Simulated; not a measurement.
Set up this calculation, as the native input.

| Property | Result |
| --- | --- |
| Task | relaxation of cell and atoms |
| Functional | PBEsol |
| Potentials or basis | built-in PAW |
| Cutoff | 420 eV (not typed: the program's choice for these potentials) |
| k mesh | 10 × 10 × 10 |
| Occupations | fermi-dirac, width 0.05 eV |
| Spin | no spin polarisation |
| Target pressure | 5 GPa |
| Target pressure (GPa) | 5 |

The system is NbAl3.

```
Nb Al
1.0
    -1.91698    1.91698    4.29245
     1.91698   -1.91698    4.29245
     1.91698    1.91698   -4.29245
Nb Al
1 3
Direct
  0.00000 0.00000 0.00000
  0.25000 0.75000 0.50000
  0.75000 0.25000 0.50000
  0.50000 0.50000 0.00000
```

The cell comes from a database or a generator and needn't be the stable form of this composition.

These files were run (other wordings do the same):

input.yaml

```yaml
crystal:
  lattice:
    - [-1.9169829227, 1.9169829227, 4.2924503537]
    - [1.9169829227, -1.9169829227, 4.2924503537]
    - [1.9169829227, 1.9169829227, -4.2924503537]
  atoms:
    - { symbol: Nb, position: [0.0, 0.0, 0.0] }
    - { symbol: Al, position: [0.25, 0.75, 0.5] }
    - { symbol: Al, position: [0.75, 0.25, 0.5] }
    - { symbol: Al, position: [0.5, 0.5, 0.0] }
hamiltonian:
  xc: pbesol
  pseudopotentials: { kind: paw }
kpoints:
  mp_grid: { grid: [10, 10, 10] }
scf:
  occupations: { method: fermi_dirac, width: 0.05 }
output:
  forces: true
  stress: true
  eigenvalues: true
relax:
  f_tol: 0.01
  max_steps: 40
  cell: { stress_tol: 0.05, p_target: 5.0 }
```

Potentials or basis: built-in PAW.

Command:

```sh
$ dft run input.yaml --threads 2 --pin off --max-ram 5632MiB --backend cpu --events-out ev --progress --plain --runs-dir out
```

It gave:

```yaml
Relaxed_volume: 15.12 Å³/atom
Relaxed_cell: a = 5.006 Å, b = 5.006 Å, c = 5.006 Å, α = 135.62°, β = 135.62°, γ = 64.56°
Space_group_after_relaxing_to_0.05_Å: I4/mmm (No. 139)
Energy_change_on_relaxing_the_enthalpy_is_what_falls: +7.6 meV/atom
Ionic_steps: 5
Pressure_after_relaxing: 5.0 GPa
Band_gap_on_the_k_mesh: none (metal or under the smearing width)
```

Caveat: the plane-wave basis is chosen anew once the cell has moved, so the energies of steps on either side of that aren't comparable; the PAW data sets come from PBE, with cores solved anew for the run's functional, which leaves a small shift of forces and pressure.

It took 17 s on 2 threads of Arm Neoverse V1 (shared host), peak memory 0.41 GiB.
